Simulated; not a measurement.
Method: DFT PBE, scalar-relativistic, plane waves, PAW. All cells share a 420 eV cutoff and Γ-centred k meshes spaced at most 0.3 Å⁻¹ (0.19 for metals, 2π included).

Temperature and zero-point effects are left out. The comparison covers the computed candidates alone. The k mesh leaves about 4 meV/atom of noise in metals. Spin–orbit coupling is left out. No run is spin-polarised.

7 distinct structures were compared, and only named types are asked about.

(1) Which is lower for SbPt, the CrB (Sb on Cr sites) or the zinc blende structure, and by how much?

(2) Which is lower for SbPt, the zinc blende or the rock salt structure, and by how much?

(3) Which is lower for SbPt, the rock salt or the CrB (Sb on Cr sites) structure, and by how much?

## Answers

(1) The CrB (Sb on Cr sites) structure, by 177 meV/atom. It takes 20.4 Å³/atom against 27.1.

(2) The rock salt structure, by 144 meV/atom. It takes 21.4 Å³/atom against 27.1.

(3) The CrB (Sb on Cr sites) structure, by 33 meV/atom. It takes 20.4 Å³/atom against 21.4.

Run times: 11 of the runs behind this (PBE cell relaxation) needed 14 s to 2.9 min of wall time each (median 52 s), on 1 to 4 threads of various AMD EPYC and Intel Xeon processors (where recorded). Some hosts were shared, and the program was a development build.
